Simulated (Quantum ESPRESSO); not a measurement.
# InP (P6_3mc) in Quantum ESPRESSO: single point with PBEsol

Aim: the single point of InP with PBEsol.

All numbers are computed with Quantum ESPRESSO 7.5; they aren't measurements. Logs are shortened: lines on timing, memory, paths and dates and some standing lists are left out, and cuts for length are marked.

## Step 1: The crystal as given

The structure is hexagonal, space group P6_3mc (No. 186). The conventional cell has a = 4.168 Å, b = 4.168 Å, c = 6.840 Å, α = 90.00°, β = 90.00°, γ = 120.00°. In (site symmetry 3m) has 4 P at 2.55 to 2.56 Å as nearest neighbours. P (site symmetry 3m) has 4 In at 2.55 to 2.56 Å as nearest neighbours.

Measurements of this composition are mostly on another form, of space group No. 216.

## Step 2: Single point, PBEsol

scf.in

```
&CONTROL
  calculation = 'scf'
  prefix = 'pwscf'
  outdir = './tmp'
  pseudo_dir = './pseudo'
/
&SYSTEM
  ibrav = 0
  nat = 4
  ntyp = 2
  ecutwfc = 70
  nbnd = 26
  occupations = 'smearing'
  smearing = 'fd'
  degauss = 0.00367493
  force_symmorphic = .true.
/
&ELECTRONS
  conv_thr = 8d-10
  electron_maxstep = 120
  mixing_beta = 0.5
/
ATOMIC_SPECIES
In   114.8180 In.upf
P     30.9738 P.upf
CELL_PARAMETERS angstrom
   4.1681106533    0.0000000000    0.0000000000
  -2.0840553266    3.6096897115    0.0000000000
   0.0000000000    0.0000000000    6.8399900700
ATOMIC_POSITIONS crystal
In     0.3333333333    0.6666666667    0.0001962500
In     0.6666666667    0.3333333333    0.5001962500
P      0.3333333333    0.6666666667    0.3748047500
P      0.6666666667    0.3333333333    0.8748047500
K_POINTS automatic
9 9 6 0 0 0
```

nscf.in

```
&CONTROL
  calculation = 'nscf'
  prefix = 'pwscf'
  outdir = './tmp'
  pseudo_dir = './pseudo'
/
&SYSTEM
  ibrav = 0
  nat = 4
  ntyp = 2
  ecutwfc = 70
  nbnd = 38
  occupations = 'fixed'
  force_symmorphic = .true.
/
&ELECTRONS
  conv_thr = 1d-08
  diago_full_acc = .true.
  diago_thr_init = 1d-06
/
ATOMIC_SPECIES
In   114.8180 In.upf
P     30.9738 P.upf
CELL_PARAMETERS angstrom
   4.1681106533    0.0000000000    0.0000000000
  -2.0840553266    3.6096897115    0.0000000000
   0.0000000000    0.0000000000    6.8399900700
ATOMIC_POSITIONS crystal
In     0.3333333333    0.6666666667    0.0001962500
In     0.6666666667    0.3333333333    0.5001962500
P      0.3333333333    0.6666666667    0.3748047500
P      0.6666666667    0.3333333333    0.8748047500
K_POINTS automatic
9 9 6 0 0 0
```

Potentials or basis: PseudoDojo 0.4.1 SR PBEsol standard.

Started as:

```console
$ OMP_NUM_THREADS=1 pw.x -in scf.in > scf.out
$ OMP_NUM_THREADS=1 pw.x -in nscf.in > nscf.out
```

scf.out:

```text
This program is part of the open-source Quantum ESPRESSO suite
     for quantum simulation of materials; please cite
         "P. Giannozzi et al., J. Phys.:Condens. Matter 21 395502 (2009);
         "P. Giannozzi et al., J. Phys.:Condens. Matter 29 465901 (2017);
         "P. Giannozzi et al., J. Chem. Phys. 152 154105 (2020);
     in publications or presentations arising from this work. More details at

     Message from routine setup:
     using ibrav=0 with symmetry is DISCOURAGED, use correct ibrav instead

     G-vector sticks info
     --------------------
     sticks:   dense  smooth     PW     G-vecs:    dense   smooth      PW
     Sum        1189    1189    349                54837    54837    8449

     Using Slab Decomposition

     bravais-lattice index     =            0
     lattice parameter (alat)  =       7.8766  a.u.
     unit-cell volume          =     694.4823 (a.u.)^3
     number of atoms/cell      =            4
     number of atomic types    =            2
     number of electrons       =        36.00
     number of Kohn-Sham states=           26
     kinetic-energy cutoff     =      70.0000  Ry
     charge density cutoff     =     280.0000  Ry
     scf convergence threshold =      8.0E-10
     mixing beta               =       0.5000
     number of iterations used =            8  plain     mixing
     Exchange-correlation= PBESOL
                           (   1   4  10   8   0   0   0)

     celldm(1)=   7.876588  celldm(2)=   0.000000  celldm(3)=   0.000000
     celldm(4)=   0.000000  celldm(5)=   0.000000  celldm(6)=   0.000000

     crystal axes: (cart. coord. in units of alat)
               a(1) = (   1.000000   0.000000   0.000000 )
               a(2) = (  -0.500000   0.866025   0.000000 )
               a(3) = (   0.000000   0.000000   1.641029 )

     reciprocal axes: (cart. coord. in units 2 pi/alat)
               b(1) = (  1.000000  0.577350 -0.000000 )
               b(2) = (  0.000000  1.154701  0.000000 )
               b(3) = (  0.000000 -0.000000  0.609374 )

     PseudoPot. # 1 for In read from file:
     In.upf
     Pseudo is Norm-conserving + core correction, Zval = 13.0
     Generated using ONCVPSP code by D. R. Hamann
     Using radial grid of 1940 points,  6 beta functions with:
                l(1) =   0
                l(2) =   0
                l(3) =   1
                l(4) =   1
                l(5) =   2
                l(6) =   2

     PseudoPot. # 2 for P  read from file:
     P.upf
     Pseudo is Norm-conserving + core correction, Zval =  5.0
     Generated using ONCVPSP code by D. R. Hamann
     Using radial grid of 1298 points,  6 beta functions with:
                l(1) =   0
                l(2) =   0
                l(3) =   1
                l(4) =   1
                l(5) =   2
                l(6) =   2

     atomic species   valence    mass     pseudopotential
     In               13.00   114.81800     In( 1.00)
     P                 5.00    30.97380     P ( 1.00)

      6 Sym. Ops. (no inversion) found

   Cartesian axes

     site n.     atom                  positions (alat units)
         1        In     tau(   1) = (  -0.0000000   0.5773503   0.0003221  )
         2        In     tau(   2) = (   0.5000000   0.2886751   0.8208365  )
         3        P      tau(   3) = (  -0.0000000   0.5773503   0.6150654  )
         4        P      tau(   4) = (   0.5000000   0.2886751   1.4355799  )

     number of k points=    62  Fermi-Dirac smearing, width (Ry)=  0.0037
                       cart. coord. in units 2pi/alat
        k(    1) = (   0.0000000   0.0000000   0.0000000), wk =   0.0041152
        k(    2) = (   0.0000000   0.0000000   0.1015623), wk =   0.0082305
        k(    3) = (   0.0000000   0.0000000   0.2031246), wk =   0.0082305
        k(    4) = (   0.0000000   0.0000000  -0.3046869), wk =   0.0041152
        k(    5) = (   0.0000000   0.1283001   0.0000000), wk =   0.0246914
        k(    6) = (   0.0000000   0.1283001   0.1015623), wk =   0.0246914
[... 54 lines left out ...]
        k(   61) = (  -0.2222222  -0.5132002   0.1015623), wk =   0.0493827
        k(   62) = (  -0.2222222  -0.5132002   0.2031246), wk =   0.0493827

     Dense  grid:    54837 G-vectors     FFT dimensions: (  45,  45,  72)

     Initial potential from superposition of free atoms

     starting charge      35.9927, renormalised to      36.0000
     Starting wfcs are   26 randomized atomic wfcs

     Self-consistent Calculation

     iteration #  1     ecut=    70.00 Ry     beta= 0.50
     Davidson diagonalization with overlap
     ethr =  1.00E-02,  avg # of iterations =  4.9

     Threshold (ethr) on eigenvalues was too large:
     Diagonalizing with lowered threshold

     Davidson diagonalization with overlap
     ethr =  5.18E-04,  avg # of iterations =  1.8

     total energy              =    -292.89343119 Ry
     estimated scf accuracy    <       0.18676317 Ry

     iteration #  2     ecut=    70.00 Ry     beta= 0.50
     Davidson diagonalization with overlap
     ethr =  5.19E-04,  avg # of iterations =  2.1

     total energy              =    -292.93343952 Ry
     estimated scf accuracy    <       0.01233951 Ry

     iteration #  3     ecut=    70.00 Ry     beta= 0.50
     Davidson diagonalization with overlap
     ethr =  3.43E-05,  avg # of iterations =  5.4

     total energy              =    -292.93405187 Ry
     estimated scf accuracy    <       0.00239734 Ry

     iteration #  4     ecut=    70.00 Ry     beta= 0.50
     Davidson diagonalization with overlap
     ethr =  6.66E-06,  avg # of iterations =  3.3

     total energy              =    -292.93418764 Ry
     estimated scf accuracy    <       0.00009320 Ry

     iteration #  5     ecut=    70.00 Ry     beta= 0.50
     Davidson diagonalization with overlap
     ethr =  2.59E-07,  avg # of iterations =  3.8

     total energy              =    -292.93421654 Ry
     estimated scf accuracy    <       0.00000142 Ry

     iteration #  6     ecut=    70.00 Ry     beta= 0.50
     Davidson diagonalization with overlap
     ethr =  3.95E-09,  avg # of iterations =  4.9

     total energy              =    -292.93421825 Ry
     estimated scf accuracy    <       0.00000083 Ry

     iteration #  7     ecut=    70.00 Ry     beta= 0.50
     Davidson diagonalization with overlap
     ethr =  2.30E-09,  avg # of iterations =  2.0

     total energy              =    -292.93421830 Ry
     estimated scf accuracy    <       0.00000017 Ry

     iteration #  8     ecut=    70.00 Ry     beta= 0.50
     Davidson diagonalization with overlap
     ethr =  4.83E-10,  avg # of iterations =  2.0

     total energy              =    -292.93421837 Ry
     estimated scf accuracy    <       0.00000005 Ry

     iteration #  9     ecut=    70.00 Ry     beta= 0.50
     Davidson diagonalization with overlap
     ethr =  1.39E-10,  avg # of iterations =  1.0

     total energy              =    -292.93421836 Ry
     estimated scf accuracy    <       0.00000002 Ry

     iteration # 10     ecut=    70.00 Ry     beta= 0.50
     Davidson diagonalization with overlap
     ethr =  4.39E-11,  avg # of iterations =  2.0

     End of self-consistent calculation

          k = 0.0000 0.0000 0.0000 (  6827 PWs)   bands (ev):

    -7.5132  -7.4024  -7.3969  -7.3969  -7.3761  -7.3761  -7.2766  -7.2766
    -7.2444  -7.2444  -4.6443  -2.9667   1.0726   5.7886   5.7886   6.6991
     6.8056   6.8056   7.3610   7.9003  10.6825  10.6825  10.9762  12.1834
    12.1834  14.3128

          k = 0.0000 0.0000 0.1016 (  6875 PWs)   bands (ev):

    -7.5059  -7.4100  -7.3959  -7.3959  -7.3778  -7.3778  -7.2740  -7.2740
    -7.2462  -7.2462  -4.5672  -3.1481   1.3923   5.7569   5.8454   5.8454
     6.7221   6.7221   7.9727   8.1337  10.7532  10.7532  10.8512  12.0254
    12.0254  13.8956

          k = 0.0000 0.0000 0.2031 (  6910 PWs)   bands (ev):

    -7.4860  -7.4306  -7.3928  -7.3928  -7.3823  -7.3823  -7.2675  -7.2675
    -7.2514  -7.2514  -4.3419  -3.5549   2.2068   4.5137   6.0070   6.0070
     6.5086   6.5086   8.1813   8.6270  10.9586  10.9586  11.0171  11.6659
    11.6659  12.9563

          k = 0.0000 0.0000-0.3047 (  6874 PWs)   bands (ev):

    -7.4585  -7.4585  -7.3879  -7.3879  -7.3879  -7.3879  -7.2591  -7.2591
    -7.2591  -7.2591  -3.9886  -3.9886   3.2955   3.2955   6.2452   6.2452
     6.2452   6.2452   8.4760   8.4760  11.2777  11.2777  11.2777  11.2777
    11.8754  11.8754

          k = 0.0000 0.1283 0.0000 (  6876 PWs)   bands (ev):

    -7.5197  -7.4126  -7.3962  -7.3911  -7.3691  -7.3687  -7.2791  -7.2761
    -7.2485  -7.2428  -4.5215  -2.8773   1.1368   4.9533   5.5809   5.6678
     6.5685   6.6754   8.2714   8.6237  10.4450  10.9185  11.2004  12.0667
    12.5616  13.5499

          k = 0.0000 0.1283 0.1016 (  6880 PWs)   bands (ev):

    -7.5129  -7.4218  -7.3928  -7.3899  -7.3708  -7.3705  -7.2767  -7.2736
    -7.2503  -7.2448  -4.4458  -3.0542   1.4425   5.0184   5.2424   5.6407
     6.3953   6.5828   8.6064   8.7153  10.4687  11.0074  11.0898  11.8458
    12.3986  13.6419

          k = 0.0000 0.1283 0.2031 (  6899 PWs)   bands (ev):

    -7.4945  -7.4427  -7.3873  -7.3864  -7.3753  -7.3751  -7.2705  -7.2670
    -7.2553  -7.2504  -4.2246  -3.4522   2.2152   4.2899   5.2534   5.8115
     6.0117   6.3491   8.8558   9.1547  10.4437  11.2374  11.2526  11.4583
    12.0248  13.0245

          k = 0.0000 0.1283-0.3047 (  6884 PWs)   bands (ev):

    -7.4689  -7.4689  -7.3813  -7.3812  -7.3810  -7.3810  -7.2627  -7.2626
    -7.2585  -7.2585  -3.8777  -3.8776   3.2242   3.2242   5.5946   5.5946
     6.0651   6.0651   9.1111   9.1111  10.8040  10.8040  11.6101  11.6101
    12.0886  12.0886

          k = 0.0000 0.2566 0.0000 (  6880 PWs)   bands (ev):

    -7.5364  -7.4487  -7.3843  -7.3783  -7.3507  -7.3506  -7.2852  -7.2723
    -7.2583  -7.2388  -4.1698  -2.6391   1.2584   3.7641   4.2887   5.1491
     6.1502   6.3580   8.9101   9.0302  10.7607  11.2064  11.3541  12.6367
    12.9008  13.5145

          k = 0.0000 0.2566 0.1016 (  6880 PWs)   bands (ev):

    -7.5308  -7.4553  -7.3817  -7.3765  -7.3529  -7.3526  -7.2827  -7.2701
    -7.2597  -7.2411  -4.0985  -2.7997   1.5004   3.8448   4.0840   5.2136
     6.0782   6.2522   8.7298   9.2603  10.7756  11.1017  11.4996  12.2971
    13.2465  13.3312
[... 318 lines left out ...]
    -7.5527  -7.5265  -7.3596  -7.3508  -7.3375  -7.3288  -7.2830  -7.2686
    -7.2497  -7.2377  -2.9417  -2.5260   1.0335   1.5343   4.2338   4.7958
     5.3544   5.4339   8.2787   8.7672  10.2503  10.6078  12.3797  13.0092
    14.3442  14.5667

          k =-0.1111-0.3208 0.1016 (  6885 PWs)   bands (ev):

    -7.5413  -7.4792  -7.3734  -7.3701  -7.3423  -7.3399  -7.2836  -7.2723
    -7.2594  -7.2402  -3.7769  -2.5912   1.4297   3.2262   3.6277   4.6284
     5.7329   5.8760   9.0722   9.6733  10.8259  11.0577  11.4748  12.4704
    13.3823  13.4763

          k =-0.1111-0.3208 0.2031 (  6877 PWs)   bands (ev):

    -7.5283  -7.4925  -7.3684  -7.3647  -7.3484  -7.3450  -7.2780  -7.2713
    -7.2577  -7.2464  -3.5829  -2.9184   1.8096   2.7873   4.1363   4.8196
     5.4196   5.6506   9.0026   9.7966  10.5193  11.1951  11.7178  12.1623
    12.9047  13.5759

          k =-0.1111-0.4491 0.1016 (  6861 PWs)   bands (ev):

    -7.5548  -7.5092  -7.3662  -7.3606  -7.3299  -7.3257  -7.2878  -7.2708
    -7.2568  -7.2363  -3.2398  -2.3622   1.1403   2.2257   3.5337   4.2799
     5.3144   5.4331   9.0746   9.4858  10.6492  11.1256  11.8751  12.9725
    13.7564  14.2765

          k =-0.1111-0.4491 0.2031 (  6858 PWs)   bands (ev):

    -7.5447  -7.5184  -7.3594  -7.3548  -7.3396  -7.3328  -7.2808  -7.2701
    -7.2536  -7.2425  -3.0835  -2.5818   1.2442   1.8520   4.1036   4.5675
     5.0407   5.5202   8.7122   9.4642  10.4024  10.9906  11.7701  13.0679
    13.8188  13.9088

          k =-0.2222-0.5132 0.1016 (  6856 PWs)   bands (ev):

    -7.5490  -7.5234  -7.3694  -7.3470  -7.3298  -7.3251  -7.2812  -7.2704
    -7.2597  -7.2422  -2.8264  -2.3212   1.1746   1.7828   3.3170   4.0910
     4.6564   4.9864   9.6892  10.1625  10.5159  11.5732  12.1726  13.0774
    13.8022  14.3056

          k =-0.2222-0.5132 0.2031 (  6855 PWs)   bands (ev):

    -7.5425  -7.5277  -7.3584  -7.3471  -7.3370  -7.3319  -7.2766  -7.2684
    -7.2570  -7.2491  -2.7205  -2.4254   1.1236   1.4717   3.5564   4.2999
     4.7033   5.3580   9.2208   9.8859  10.7059  11.1932  11.8650  12.8674
    13.6699  13.9041

     the Fermi energy is     7.1149 ev

!    total energy              =    -292.93421837 Ry
     estimated scf accuracy    <          3.5E-10 Ry
     smearing contrib. (-TS)   =      -0.00000155 Ry
     internal energy E=F+TS    =    -292.93421682 Ry

     The total energy is F=E-TS. E is the sum of the following terms:
     one-electron contribution =    -101.85776996 Ry
     hartree contribution      =      74.33842982 Ry
     xc contribution           =     -87.46797347 Ry
     ewald contribution        =    -177.94690321 Ry

     convergence has been achieved in  10 iterations

=------------------------------------------------------------------------------=
   JOB DONE.
=------------------------------------------------------------------------------=
```

Wall time 19 min (1 thread of Intel Xeon at 2.50GHz (Skylake/Cascade Lake), shared host); peak memory 0.24 GiB.

What came out:

```
Band gap on the k mesh, mean-field level : 0.56 eV, direct
```

Caveat: spin-orbit coupling is left out, which moves the levels of the heavy elements. A hybrid or GW would open this gap; PBEsol tends to underestimate it.
